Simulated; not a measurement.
Point defect: H interstitial in AlGaN$_{2}$

All numbers below come from DFT PBE, scalar-relativistic, plane waves, PAW. (420 eV cutoff, 3×3×3 k-mesh, Gaussian smearing of 0.01 eV, collinear spin in charge 0 alone)

Host crystal, relaxed:

```cif
data_structure
_symmetry_space_group_name_H-M 'P 1'
_symmetry_Int_Tables_number 1
_cell_length_a 3.1722
_cell_length_b 3.1722
_cell_length_c 5.1428
_cell_angle_alpha 90.000
_cell_angle_beta 90.000
_cell_angle_gamma 120.000
_cell_volume 44.82
loop_
_atom_site_label
_atom_site_type_symbol
_atom_site_fract_x
_atom_site_fract_y
_atom_site_fract_z
_atom_site_occupancy
Al1 Al 0.00000 0.00000 0.99930 1
Ga1 Ga 0.66667 0.33333 0.49727 1
N1 N 0.66667 0.33333 0.11166 1
N2 N 0.00000 0.00000 0.62817 1
```

Supercell of 36 atoms, rows in host cell vectors: 2 1 -1; -1 -2 -1; -1 1 -1. Atoms relax at the host's cell, keeping the symmetry that the supercell leaves at the site. The cell is small, so energies carry finite-size errors of tenths of an eV. The host's Kohn–Sham gap is 2.69 eV.

Defect: H interstitial, charge 0.

Command:

```bash
dft run input.yaml --threads 4 --pin off --max-ram 10240MiB --backend cpu --events-out ev --progress --plain --runs-dir out
```

The input:

```yaml
crystal:
  lattice:
    - [4.7583312058, 2.7472238025, -5.1427755772]
    - [-1.0e-10, -5.4944476051, -5.1427755772]
    - [-4.7583312058, 2.7472238026, -5.1427755772]
  atoms:
    - { symbol: Al, position: [0.0002348707, 0.0002348707, 0.0002348707], spin: 0.125 }
    - { symbol: Al, position: [0.0002348707, 0.6669015374, 0.333568204] }
    - { symbol: Al, position: [0.333568204, 0.0002348707, 0.6669015374] }
    - { symbol: Al, position: [0.6669015374, 0.0002348707, 0.333568204] }
    - { symbol: Al, position: [0.333568204, 0.6669015374, 0.0002348707] }
    - { symbol: Al, position: [0.0002348707, 0.333568204, 0.6669015374] }
    - { symbol: Al, position: [0.333568204, 0.333568204, 0.333568204] }
    - { symbol: Al, position: [0.6669015374, 0.6669015374, 0.6669015374] }
    - { symbol: Al, position: [0.6669015374, 0.333568204, 0.0002348707] }
    - { symbol: Ga, position: [0.0564652075, 0.3897985408, 0.0564652075], spin: 0.125 }
    - { symbol: Ga, position: [0.0564652075, 0.0564652075, 0.3897985408] }
    - { symbol: Ga, position: [0.3897985408, 0.3897985408, 0.7231318742] }
    - { symbol: Ga, position: [0.7231318742, 0.3897985408, 0.3897985408] }
    - { symbol: Ga, position: [0.3897985408, 0.0564652075, 0.0564652075] }
    - { symbol: Ga, position: [0.0564652075, 0.7231318742, 0.7231318742], spin: 0.125 }
    - { symbol: Ga, position: [0.3897985408, 0.7231318742, 0.3897985408] }
    - { symbol: Ga, position: [0.7231318742, 0.0564652075, 0.7231318742] }
    - { symbol: Ga, position: [0.7231318742, 0.7231318742, 0.0564652075], spin: 0.125 }
    - { symbol: "N", position: [0.1850010793, 0.5183344126, 0.1850010793], spin: 0.125 }
    - { symbol: "N", position: [0.1850010793, 0.1850010793, 0.5183344126] }
    - { symbol: "N", position: [0.5183344126, 0.5183344126, 0.8516677459] }
    - { symbol: "N", position: [0.8516677459, 0.5183344126, 0.5183344126] }
    - { symbol: "N", position: [0.5183344126, 0.1850010793, 0.1850010793] }
    - { symbol: "N", position: [0.1850010793, 0.8516677459, 0.8516677459], spin: 0.125 }
    - { symbol: "N", position: [0.5183344126, 0.8516677459, 0.5183344126] }
    - { symbol: "N", position: [0.8516677459, 0.1850010793, 0.8516677459] }
    - { symbol: "N", position: [0.8516677459, 0.8516677459, 0.1850010793], spin: 0.125 }
    - { symbol: "N", position: [0.1239432837, 0.1239432837, 0.1239432837] }
    - { symbol: "N", position: [0.1239432837, 0.7906099503, 0.457276617] }
    - { symbol: "N", position: [0.457276617, 0.1239432837, 0.7906099503] }
    - { symbol: "N", position: [0.7906099503, 0.1239432837, 0.457276617] }
    - { symbol: "N", position: [0.457276617, 0.7906099503, 0.1239432837] }
    - { symbol: "N", position: [0.1239432837, 0.457276617, 0.7906099503] }
    - { symbol: "N", position: [0.457276617, 0.457276617, 0.457276617] }
    - { symbol: "N", position: [0.7906099503, 0.7906099503, 0.7906099503] }
    - { symbol: "N", position: [0.7906099503, 0.457276617, 0.1239432837] }
    - { symbol: H, position: [0.0069444444, 0.6944444444, 0.0069444444], spin: 0.125 }
  host:
    lattice:
      - [3.1722208039, 0.0, 0.0]
      - [-1.5861104019, 2.7472238026, 0.0]
      - [0.0, 0.0, 5.1427755772]
    atoms:
      - { symbol: Al, position: [0.0, 0.0, 0.9992953879] }
      - { symbol: Ga, position: [0.6666666667, 0.3333333333, 0.4972710442] }
      - { symbol: "N", position: [0.6666666667, 0.3333333333, 0.1116634289] }
      - { symbol: "N", position: [0.0, 0.0, 0.628170149] }
basis:
  ecutwfc: 420
  xc_grid: 2
kpoints:
  mp_grid: { grid: [3, 3, 3], shift: [0.0, 0.0, 0.0] }
hamiltonian:
  xc: pbe
scf:
  occupations: { method: gaussian, width: 0.01 }
output:
  forces: true
  stress: false
  eigenvalues: true
  populations: true
  charged_corrections:
    defect_position: [0.00694444, 0.69444444, 0.00694444]
    epsilon: [[9.311, 0.0, 0.0], [0.0, 9.311, 0.0], [0.0, 0.0, 10.5141]]
  write_density: true
  write_potential: true
  elf: true
  volumetric_format: npy
magnetization:
  spin_polarized: true
relax:
  adjacent_minimum: "off"
  f_tol: 0.025
  max_steps: 45
```

From the output:

```
Warning: RAYON_NUM_THREADS=4 ignored (pool sized by the plan → 4); use --threads N
Crystal: 37 atoms, lattice volume = 403.364 Å³
Basis set: ecut = 420 eV, 7913 PW (Γ), exchange–correlation on 108×108×108 points (8 copies of the dense FFT grid, shifted against one another)
Bands: 155, of which v1, the nominal top of the filled ones, is band 118 counted from 1 (117 counted from 0)
Symmetry: 2 space group operations
Space group: Cm (ITA 8), of the structure as read, at distance tolerance 7.4e-5 Å
k-points: 10 of 27 (time reversal used)
relax step   1: F+E_penalty+E_count = -45842.05404243 eV  Δ(F+E_penalty+E_count) = +0.000e0 eV  max|allowed force component| = 4.836e-1 eV/Å  Δτ_max = 0.0000 Å
relax step   2: F+E_penalty+E_count = -45842.15908302 eV  Δ(F+E_penalty+E_count) = -1.050e-1 eV  max|allowed force component| = 2.013e-1 eV/Å  Δτ_max = 0.1950 Å
relax step   3: F+E_penalty+E_count = -45842.17058477 eV  Δ(F+E_penalty+E_count) = -1.150e-2 eV  max|allowed force component| = 4.444e-2 eV/Å  Δτ_max = 0.0289 Å
relax step   4: F+E_penalty+E_count = -45842.17128639 eV  Δ(F+E_penalty+E_count) = -7.016e-4 eV  max|allowed force component| = 1.171e-2 eV/Å  Δτ_max = 0.0060 Å
SCF converged after 6 iterations
Free energy (F): -45842.171286 eV
E sigma→0 (E₀):  -45842.171286 eV
Fermi energy:    9.312004 eV
```

The relaxation gained 0.12 eV in 4 steps. Time: 3.7 min on 4 threads of Intel(R) Xeon(R) Platinum 8488C (Sapphire Rapids), on a shared host, peak memory 2.1 GiB.